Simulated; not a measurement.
# Hf2AlSi (Amm2): reference runs

Reference runs on Hf2AlSi: the cell as given and a disturbed copy.

Everything below comes from runs of the program. Logs are shortened: lines on timing, memory, paths and dates and some standing lists are left out, and cuts for length are marked.

**1. The crystal as given**

Symmetry: Amm2, No. 38, orthorhombic system. Conventional cell: a = 3.828 Å, b = 3.780 Å, c = 10.085 Å, α = 90.00°, β = 90.00°, γ = 90.00°. Hf (site symmetry mm2) has 3 Si at 2.77 to 2.96 Å and 4 Al at 2.78 Å as nearest neighbours. Hf (site symmetry mm2) has 4 Si at 2.77 Å and 3 Al at 2.78 to 2.95 Å as nearest neighbours. Around Si (site symmetry mm2) lie 2 Al at 2.48 Å and 5 Hf at 2.77 Å. Around Al (site symmetry mm2) lie 2 Si at 2.48 Å and 5 Hf at 2.78 Å.

The cell comes from a database or a generator and needn't be the stable form of this composition.

**2. Single point, PBEsol**

input.yaml reads:

```yaml
crystal:
  lattice:
    - [3.827678, 0.0, 0.0]
    - [0.0, 1.890086, 5.042673]
    - [0.0, -1.890086, 5.042673]
  atoms:
    - { symbol: Hf, position: [0.0, 0.14667, 0.14667] }
    - { symbol: Hf, position: [0.5, 0.853821, 0.853821] }
    - { symbol: Si, position: [0.0, 0.421172, 0.421172] }
    - { symbol: Al, position: [0.5, 0.578337, 0.578337] }
kpoints:
  mp_grid: { grid: [7, 8, 8] }
scf:
  occupations: { method: fermi_dirac, width: 0.05 }
hamiltonian:
  xc: pbesol
  pseudopotentials: { kind: all_electron, lapw: { basis_error: 0.001 } }
output:
  forces: true
  stress: true
  eigenvalues: true
  populations: true
```

Potentials or basis: all-electron LAPW, scalar-relativistic.

Run with:

```sh
$ dft run input.yaml --threads 2 --pin off --max-ram 8192MiB --backend cpu --events-out ev --progress --plain --runs-dir out
```

The log of the run:

```text
Warning: RAYON_NUM_THREADS=2 ignored (pool sized by the plan → 2); use --threads N
Hf: projections on atomic orbitals take those of the free atom 1s2 2s2 2p6 3s2 3p6 3d10 4s2 4p6 4d10 4f14 5s2 5p6 5d2 6s2, of charge +0.00 (hamiltonian.pseudopotentials.projection_atoms)
Si: projections on atomic orbitals take those of the free atom 1s2 2s2 2p6 3s2 3p2, of charge +0.00 (hamiltonian.pseudopotentials.projection_atoms)
Al: projections on atomic orbitals take those of the free atom 1s2 2s2 2p6 3s2 3p1, of charge +0.00 (hamiltonian.pseudopotentials.projection_atoms)
LAPW: plane waves up to 7.515 Å⁻¹, error target 1.0e-3 eV per atom; small_component_spin mean_spin; Al in spheres of 1.217 Å, 11 of its electrons in bands, Dirac shells []; Si in spheres of 1.208 Å, 12 of its electrons in bands, Dirac shells []; Hf in spheres of 1.560 Å, 36 of its electrons in bands, Dirac shells [] (how accurate: hamiltonian.pseudopotentials.lapw.basis_error, Limitations)
Engine: dft, x86_64-unknown-linux-gnu
Pseudopotentials: kind: all_electron
Pseudopotential: Hf, LAPW, valence charge 36, lapw/all_electron/scalar/gaussian/Hf, Koelling and Harmon's equation, gaussian nucleus
Pseudopotential: Si, LAPW, valence charge 12, lapw/all_electron/scalar/gaussian/Si, Koelling and Harmon's equation, gaussian nucleus
Pseudopotential: Al, LAPW, valence charge 11, lapw/all_electron/scalar/gaussian/Al, Koelling and Harmon's equation, gaussian nucleus
Functional definition: PBEsol
  exchange = pbesol_x
  correlation = pbesol_c
Crystal: 4 atoms, lattice volume = 72.964 Å³
Basis set: ecut = 215.16438688967924 eV, 529 PW (Γ), FFT grids on a1, a2−a3, a3, exchange–correlation at level 2
Bands: 57, of which v1, the nominal top of the filled ones, is band 48 counted from 1 (47 counted from 0)
Symmetry: 4 space group operations
Space group: Amm2 (ITA 38), of the structure as read, at distance tolerance 4.2e-5 Å
k-points: 84 of 448 (time reversal used)
Non-local potential: Hf, projectors of the file, none
Non-local potential: Si, projectors of the file, none
Non-local potential: Al, projectors of the file, none
Initial density: superposition of atomic densities (chi_scale 0.1, normalization cell, long waves kept (reshape's long-wave potential 0.01 eV rms))
Initial wavefunctions: plane waves of lowest kinetic energy (no species holds an atomic orbital)
Functional: x = pbesol(κ = 0.804, μ = 0.12345679012345678), c = pbesol(β = 0.046)
iter 1 solved again at ethr=9.81e-4 eV; its pass at ethr=1.00e-1 eV (dr2=9.32e-1 eV) is discarded
[... 17 lines left out ...]
SCF converged after 13 iterations
Free energy (F): -834728.994012 eV
Harris-Foulkes:  -834728.994012 eV  (|F-HF|=6.52e-9)
Internal energy: -834728.978105 eV  (E = F + TS)
E sigma→0 (E₀):  -834728.986058 eV
Entropy (-TS):   -0.015906 eV (-3.977 meV/atom)
Fermi energy:    16.466702 eV
--- Per-component energies (eV) ---
  E_band       = -4829.239030
  E_kinetic    = 927104.804572
  E_xc         = -17630.940819
  E_electrostatic = -1744202.841858  (all electrons and nuclei)
  E_smearing   = -0.015906  (= −TS)
  E_closure    = 0.000000  (closes the sum)
  E_atoms      = -834700.775474  (free atoms, spherical and without spin; not in F)
  Σ components = -834728.994012   (vs F -834728.994012, Δ=0.00e0)
  Basis errors (estimates in eV, not in F): energy 2.9e-4 per atom: plane waves 2.3e-4 (1.2e-4 summed), levels above the bands 3.1e-52, relativity 2.2e-8, radial functions 6.0e-5, core shells 2.0e-7; eigenvalues (radial functions only) 1.2e-6; not estimated: angular momenta, meshes, grids; target (lapw.basis_error) 1.0e-3; muffin-tin radii Al 1.217 Å, Si 1.208 Å, Hf 1.560 Å
--- Forces (eV/Å), atoms counted from 1 ---
  atom   1  Hf     0.00000000     0.00000000     0.08709942
  atom   2  Hf    -0.00000000     0.00000000    -0.02841214
  atom   3  Si    -0.00000000     0.00000000    -0.09528903
  atom   4  Al     0.00000000     0.00000000     0.03659288
  max |Σ_I F_I| component: 8.86e-6 eV/Å
--- Stress (GPa, compression-positive) ---
       -3.799267      -0.000000      -0.000000
       -0.000000      -4.254238      -0.000000
       -0.000000      -0.000000      -3.868705
  P = ⅓ Tr σ = -3.9741 GPa (-39.741 kbar)
--- Band table (eV; the first three rows and the last of 84) ---
  k-point 0: bands = ["-184.5588", "-184.5478", "-184.5386", "-184.5378", "-184.5367", "-184.4826", "-184.4807", "-184.4796", "-184.4712", "-184.4658", "-116.6176", "-85.1996", "-72.8959", "-72.8909", "-72.8831", "-46.8870", "-46.8677", "-46.8609", "-45.2320", "-45.1598", "-13.9783", "-13.9253", "-13.9141", "-13.7940", "-13.7480", "-13.7393", "4.7514", "4.7522", "4.7664", "4.7723", "4.7790", "4.7824", "4.7842", "4.8197", "4.8337", "4.8416", "4.8443", "4.8454", "4.8460", "4.8493", "6.0798", "11.0045", "13.5131", "14.5630", "15.0792", "15.1220", "16.2310", "17.5386", "17.7338", "18.2470", "18.8108", "19.4689", "19.6417", "19.9629", "21.1471", "22.0218", "22.8730"]
  k-point 1: bands = ["-184.5588", "-184.5478", "-184.5386", "-184.5378", "-184.5367", "-184.4826", "-184.4807", "-184.4796", "-184.4712", "-184.4658", "-116.6176", "-85.1996", "-72.8959", "-72.8909", "-72.8831", "-46.8870", "-46.8677", "-46.8610", "-45.2315", "-45.1597", "-13.9769", "-13.9261", "-13.9203", "-13.8066", "-13.7509", "-13.7384", "4.7506", "4.7529", "4.7685", "4.7732", "4.7787", "4.7811", "4.7842", "4.8217", "4.8326", "4.8417", "4.8443", "4.8452", "4.8463", "4.8490", "6.2723", "11.1133", "13.0951", "14.5501", "15.0135", "15.0964", "16.7839", "16.9581", "17.2636", "17.7324", "19.1176", "19.6629", "20.4204", "20.4872", "20.8465", "21.8717", "23.2325"]
  k-point 2: bands = ["-184.5588", "-184.5478", "-184.5386", "-184.5378", "-184.5367", "-184.4826", "-184.4807", "-184.4796", "-184.4712", "-184.4658", "-116.6176", "-85.1996", "-72.8959", "-72.8909", "-72.8831", "-46.8870", "-46.8677", "-46.8612", "-45.2304", "-45.1594", "-13.9868", "-13.9444", "-13.9072", "-13.8288", "-13.7590", "-13.7416", "4.7472", "4.7564", "4.7713", "4.7758", "4.7778", "4.7783", "4.7844", "4.8257", "4.8305", "4.8411", "4.8427", "4.8458", "4.8477", "4.8491", "6.8000", "11.2753", "12.4923", "14.2849", "14.6809", "15.1010", "16.5806", "16.6607", "17.2320", "17.9743", "18.4108", "19.9341", "20.5914", "21.5592", "21.6467", "21.9417", "22.7602"]
  k-point 83: bands = ["-184.5588", "-184.5478", "-184.5386", "-184.5378", "-184.5367", "-184.4826", "-184.4807", "-184.4796", "-184.4712", "-184.4658", "-116.6176", "-85.1996", "-72.8959", "-72.8909", "-72.8831", "-46.8876", "-46.8678", "-46.8609", "-45.2291", "-45.1594", "-14.0395", "-13.9722", "-13.8932", "-13.8034", "-13.7724", "-13.7308", "4.7436", "4.7609", "4.7709", "4.7773", "4.7775", "4.7805", "4.7826", "4.8259", "4.8328", "4.8371", "4.8413", "4.8449", "4.8469", "4.8522", "8.3638", "10.2668", "11.4548", "13.0763", "15.1431", "15.6628", "16.3115", "16.4052", "17.4602", "18.3095", "18.4089", "19.2058", "19.7483", "20.0845", "22.4763", "23.4280", "24.2489"]
--- Löwdin populations: 4 sites ---
  site symbol       q [e]
     0     Hf     71.6812
     1     Hf     71.6579
     2     Si     14.1716
     3     Al     13.3300
  spilling = 0.000931 (of n_electrons = 171.000000)
```

Run time: 1.9 min. Hardware: 2 threads of AMD EPYC 7R43 (Zen 3), shared host; peak memory 0.79 GiB.

Results:

- Free energy: -834728.9940 eV
- Pressure: -4.0 GPa
- Largest force: 0.095 eV/Å
- Band gap on the k mesh: none (metal or under the smearing width)
- Loewdin charges: Hf +0.32, +0.34; Si -0.17; Al -0.33 e

Forces in eV/Å, atoms in the order of the input:
```
Hf   0.000  0.000  0.087
Hf   0.000  0.000 -0.028
Si   0.000  0.000 -0.095
Al   0.000  0.000  0.037
```

Stress tensor (GPa, compression positive):
```
-3.80  0.00  0.00
 0.00 -4.25  0.00
 0.00  0.00 -3.87
```

**3. Single point, PBEsol (atoms moved at random, drawn with an rms of 0.05 Å)**

input.yaml reads:

```yaml
crystal:
  lattice:
    - [3.827678, 0.0, 0.0]
    - [0.0, 1.890086, 5.042673]
    - [0.0, -1.890086, 5.042673]
  atoms:
    - { symbol: Hf, position: [-0.00035, 0.149073, 0.143029] }
    - { symbol: Hf, position: [0.502272, 0.856892, 0.856509] }
    - { symbol: Si, position: [-0.002733, 0.41391, 0.435361] }
    - { symbol: Al, position: [0.508972, 0.574497, 0.578203] }
kpoints:
  mp_grid: { grid: [7, 8, 8] }
scf:
  occupations: { method: fermi_dirac, width: 0.05 }
hamiltonian:
  xc: pbesol
  pseudopotentials: { kind: all_electron, lapw: { basis_error: 0.001 } }
output:
  forces: true
  stress: true
  eigenvalues: true
  populations: true
```

Potentials or basis: all-electron LAPW, scalar-relativistic.

Run with:

```sh
$ dft run input.yaml --threads 2 --pin off --max-ram 8192MiB --backend cpu --events-out ev --progress --plain --runs-dir out
```

The log of the run:

```text
Warning: RAYON_NUM_THREADS=2 ignored (pool sized by the plan → 2); use --threads N
Hf: projections on atomic orbitals take those of the free atom 1s2 2s2 2p6 3s2 3p6 3d10 4s2 4p6 4d10 4f14 5s2 5p6 5d2 6s2, of charge +0.00 (hamiltonian.pseudopotentials.projection_atoms)
Si: projections on atomic orbitals take those of the free atom 1s2 2s2 2p6 3s2 3p2, of charge +0.00 (hamiltonian.pseudopotentials.projection_atoms)
Al: projections on atomic orbitals take those of the free atom 1s2 2s2 2p6 3s2 3p1, of charge +0.00 (hamiltonian.pseudopotentials.projection_atoms)
LAPW: plane waves up to 7.639 Å⁻¹, error target 1.0e-3 eV per atom; small_component_spin mean_spin; Al in spheres of 1.203 Å, 11 of its electrons in bands, Dirac shells []; Si in spheres of 1.194 Å, 12 of its electrons in bands, Dirac shells []; Hf in spheres of 1.540 Å, 36 of its electrons in bands, Dirac shells [] (how accurate: hamiltonian.pseudopotentials.lapw.basis_error, Limitations)
[... 8 set-up lines as earlier in the session ...]
Crystal: 4 atoms, lattice volume = 72.964 Å³
Basis set: ecut = 222.31154889049463 eV, 545 PW (Γ), FFT grids on a1, a2−a3, a3, exchange–correlation at level 2
Bands: 57, of which v1, the nominal top of the filled ones, is band 48 counted from 1 (47 counted from 0)
Symmetry: 1 space group operations
Space group: P1 (ITA 1), of the structure as read, at distance tolerance 4.2e-5 Å
k-points: 226 of 448 (time reversal used)
[... 6 set-up lines as earlier in the session ...]
iter 1 solved again at ethr=1.19e-3 eV; its pass at ethr=1.00e-1 eV (dr2=1.13e0 eV) is discarded
SCF iter   1: F=—  HF=-834729.564781 eV  |F-HF|=—  |Δ(HF+E_count)|=         —  Δρ=2.82e-2  dr2=1.13e0  ethr=1.19e-3  ⟨swp⟩=2.0  Hψ=81586  notcnv=0
preconditioner: auto → Kerker (q_TF=auto, 2.851 Å⁻¹)  [metal: Δε(μ)=0.012 eV  Ē_g=16.508 eV  σ=0.050 eV  W_gap=0.06  n_scr=26 (ndim 8)  ℏωp=32.2 eV  f_vac=0.000  D(μ)=2.07/eV (n_scr^D=12)]
SCF iter   2: F=—  HF=-834729.064641 eV  |F-HF|=—  |Δ(HF+E_count)|=   5.00e-1  Δρ=1.46e-2  dr2=3.08e-1  ethr=1.19e-3  ⟨swp⟩=2.1  Hψ=40020  notcnv=0
SCF iter   3: F=—  HF=-834729.009069 eV  |F-HF|=—  |Δ(HF+E_count)|=   5.56e-2  Δρ=1.05e-2  dr2=1.80e-1  ethr=3.24e-4  ⟨swp⟩=2.0  Hψ=37516  notcnv=0
SCF iter   4: F=—  HF=-834728.956575 eV  |F-HF|=—  |Δ(HF+E_count)|=   5.25e-2  Δρ=5.69e-3  dr2=5.67e-2  ethr=1.90e-4  ⟨swp⟩=2.0  Hψ=37711  notcnv=0
iter 5 solved again at ethr=2.09e-6 eV; its pass at ethr=5.97e-5 eV (dr2=1.98e-3 eV) is discarded
SCF iter   5: F=—  HF=-834728.950068 eV  |F-HF|=—  |Δ(HF+E_count)|=         —  Δρ=1.29e-3  dr2=1.98e-3  ethr=2.09e-6  ⟨swp⟩=2.0  Hψ=64568  notcnv=0
the basis was enlarged: its passes take 288.4 KiB over the memory plan, 2 of 2 planned eigensolver slots
SCF iter   6: F=—  HF=-834728.949973 eV  |F-HF|=—  |Δ(HF+E_count)|=   9.55e-5  Δρ=4.74e-4  dr2=1.91e-4  ethr=2.08e-6  ⟨swp⟩=2.0  Hψ=37932  notcnv=0
SCF iter   7: F=—  HF=-834728.949971 eV  |F-HF|=—  |Δ(HF+E_count)|=   2.23e-6  Δρ=1.85e-4  dr2=3.45e-5  ethr=2.01e-7  ⟨swp⟩=2.0  Hψ=37932  notcnv=0
SCF iter   8: F=—  HF=-834728.949974 eV  |F-HF|=—  |Δ(HF+E_count)|=   3.69e-6  Δρ=9.28e-5  dr2=1.90e-5  ethr=3.63e-8  ⟨swp⟩=2.0  Hψ=37932  notcnv=0
SCF iter   9: F=—  HF=-834728.949950 eV  |F-HF|=—  |Δ(HF+E_count)|=   2.46e-5  Δρ=3.83e-5  dr2=1.61e-6  ethr=2.00e-8  ⟨swp⟩=2.0  Hψ=37932  notcnv=0
SCF iter  10: F=—  HF=-834728.949949 eV  |F-HF|=—  |Δ(HF+E_count)|=   5.14e-7  Δρ=1.98e-5  dr2=5.67e-7  ethr=1.69e-9  ⟨swp⟩=2.0  Hψ=37932  notcnv=0
SCF iter  11: F=—  HF=-834728.949949 eV  |F-HF|=—  |Δ(HF+E_count)|=   8.30e-8  Δρ=8.53e-6  dr2=1.05e-7  ethr=5.97e-10  ⟨swp⟩=2.0  Hψ=37932  notcnv=0
SCF iter  12: F=—  HF=-834728.949949 eV  |F-HF|=—  |Δ(HF+E_count)|=   3.84e-8  Δρ=3.10e-6  dr2=1.52e-8  ethr=1.11e-10  ⟨swp⟩=2.0  Hψ=37932  notcnv=0
SCF iter  13: F=-834728.949949 eV  HF=-834728.949949 eV  |F-HF|=7.57e-9  |Δ(HF+E_count)|=   9.13e-8  Δρ=2.53e-6  dr2=7.73e-9  ethr=1.60e-11  ⟨swp⟩=2.0  Hψ=37933  notcnv=0
SCF 1 converged in 13 iterations: F = -834728.949949 eV  dr2 = 7.73e-9
SCF converged after 13 iterations
Free energy (F): -834728.949949 eV
Harris-Foulkes:  -834728.949949 eV  (|F-HF|=7.57e-9)
Internal energy: -834728.933346 eV  (E = F + TS)
E sigma→0 (E₀):  -834728.941648 eV
Entropy (-TS):   -0.016603 eV (-4.151 meV/atom)
Fermi energy:    16.470221 eV
--- Per-component energies (eV) ---
  E_band       = -4830.050138
  E_kinetic    = 927105.121146
  E_xc         = -17631.045944
  E_electrostatic = -1744203.008548  (all electrons and nuclei)
  E_smearing   = -0.016603  (= −TS)
  E_closure    = 0.000000  (closes the sum)
  E_atoms      = -834700.775474  (free atoms, spherical and without spin; not in F)
  Σ components = -834728.949949   (vs F -834728.949949, Δ=0.00e0)
  Basis errors (estimates in eV, not in F): energy 3.0e-4 per atom: plane waves 2.4e-4 (1.3e-4 summed), levels above the bands 1.4e-51, relativity 2.2e-8, radial functions 5.2e-5, core shells 2.9e-7; eigenvalues (radial functions only) 1.2e-6; not estimated: angular momenta, meshes, grids; target (lapw.basis_error) 1.0e-3; muffin-tin radii Al 1.203 Å, Si 1.194 Å, Hf 1.540 Å
--- Forces (eV/Å), atoms counted from 1 ---
  atom   1  Hf     0.25132980    -0.25110150     0.33271940
  atom   2  Hf    -0.09919685    -0.23776737    -0.37959143
  atom   3  Si     0.37581381     0.33478051    -0.52248436
  atom   4  Al    -0.52794649     0.15409067     0.56934568
  max |Σ_I F_I| component: 1.07e-5 eV/Å
--- Stress (GPa, compression-positive) ---
       -3.031921      -0.008060      -0.310388
       -0.008060      -3.880251      -0.036983
       -0.310388      -0.036983      -4.153709
  P = ⅓ Tr σ = -3.6886 GPa (-36.886 kbar)
--- Band table (eV; the first three rows and the last of 226) ---
  k-point 0: bands = ["-184.5645", "-184.5547", "-184.5453", "-184.5442", "-184.5434", "-184.4962", "-184.4942", "-184.4922", "-184.4847", "-184.4801", "-116.6182", "-85.1934", "-72.8968", "-72.8911", "-72.8825", "-46.8820", "-46.8611", "-46.8534", "-45.2385", "-45.1731", "-13.9860", "-13.9319", "-13.9191", "-13.8102", "-13.7612", "-13.7422", "4.7450", "4.7456", "4.7596", "4.7656", "4.7721", "4.7762", "4.7776", "4.8069", "4.8203", "4.8284", "4.8304", "4.8316", "4.8327", "4.8358", "6.0252", "11.0372", "13.5194", "14.5354", "14.9361", "15.0296", "16.1675", "17.5846", "17.7681", "18.3025", "18.7470", "19.4746", "19.7692", "19.9907", "21.2183", "22.1406", "22.8988"]
  k-point 1: bands = ["-184.5645", "-184.5547", "-184.5453", "-184.5442", "-184.5434", "-184.4962", "-184.4942", "-184.4922", "-184.4847", "-184.4801", "-116.6182", "-85.1934", "-72.8968", "-72.8912", "-72.8826", "-46.8820", "-46.8611", "-46.8536", "-45.2380", "-45.1730", "-13.9843", "-13.9308", "-13.9270", "-13.8228", "-13.7640", "-13.7422", "4.7441", "4.7465", "4.7618", "4.7666", "4.7717", "4.7749", "4.7776", "4.8089", "4.8194", "4.8284", "4.8305", "4.8314", "4.8328", "4.8356", "6.2157", "11.1500", "13.0558", "14.5378", "14.8697", "15.0706", "16.7093", "16.9788", "17.2658", "17.8088", "19.1396", "19.6308", "20.4682", "20.5602", "20.8898", "21.9479", "23.3112"]
  k-point 2: bands = ["-184.5645", "-184.5547", "-184.5453", "-184.5442", "-184.5434", "-184.4962", "-184.4942", "-184.4922", "-184.4847", "-184.4801", "-116.6182", "-85.1934", "-72.8968", "-72.8911", "-72.8826", "-46.8819", "-46.8611", "-46.8538", "-45.2369", "-45.1727", "-13.9928", "-13.9493", "-13.9146", "-13.8453", "-13.7714", "-13.7465", "4.7407", "4.7501", "4.7647", "4.7696", "4.7707", "4.7721", "4.7777", "4.8129", "4.8175", "4.8271", "4.8295", "4.8325", "4.8338", "4.8357", "6.7368", "11.3135", "12.4248", "14.3248", "14.5661", "15.0932", "16.5978", "16.6192", "17.2769", "17.9041", "18.4575", "19.9654", "20.6237", "21.5689", "21.6019", "22.0103", "22.7906"]
  k-point 225: bands = ["-184.5645", "-184.5547", "-184.5453", "-184.5442", "-184.5434", "-184.4962", "-184.4942", "-184.4922", "-184.4847", "-184.4801", "-116.6182", "-85.1934", "-72.8968", "-72.8912", "-72.8825", "-46.8826", "-46.8611", "-46.8534", "-45.2357", "-45.1728", "-13.9915", "-13.9138", "-13.8999", "-13.8429", "-13.8177", "-13.7971", "4.7356", "4.7543", "4.7627", "4.7686", "4.7708", "4.7750", "4.7758", "4.8137", "4.8221", "4.8223", "4.8292", "4.8326", "4.8351", "4.8386", "7.8318", "9.8611", "12.8286", "14.0304", "14.5620", "14.8370", "15.5032", "15.6177", "19.0878", "19.2046", "19.7822", "19.8474", "20.3409", "20.7943", "21.1908", "22.0304", "22.8622"]
--- Löwdin populations: 4 sites ---
  site symbol       q [e]
     0     Hf     71.6790
     1     Hf     71.6606
     2     Si     14.1672
     3     Al     13.3296
  spilling = 0.000957 (of n_electrons = 171.000000)
```

Run time: 3.8 min. Hardware: 2 threads of AMD EPYC 7R43 (Zen 3), shared host; peak memory 1.5 GiB.

What came out:

- Free energy: -834728.9499 eV
- Pressure: -3.7 GPa
- Largest force: 0.792 eV/Å
- Band gap on the k mesh: none (metal or under the smearing width)
- Loewdin charges: Hf +0.32, +0.34; Si -0.17; Al -0.33 e

Forces on the atoms (eV/Å):
```
Hf   0.251 -0.251  0.333
Hf  -0.099 -0.238 -0.380
Si   0.376  0.335 -0.522
Al  -0.528  0.154  0.569
```

The run has no spin-orbit coupling, so splittings on Hf are missing.
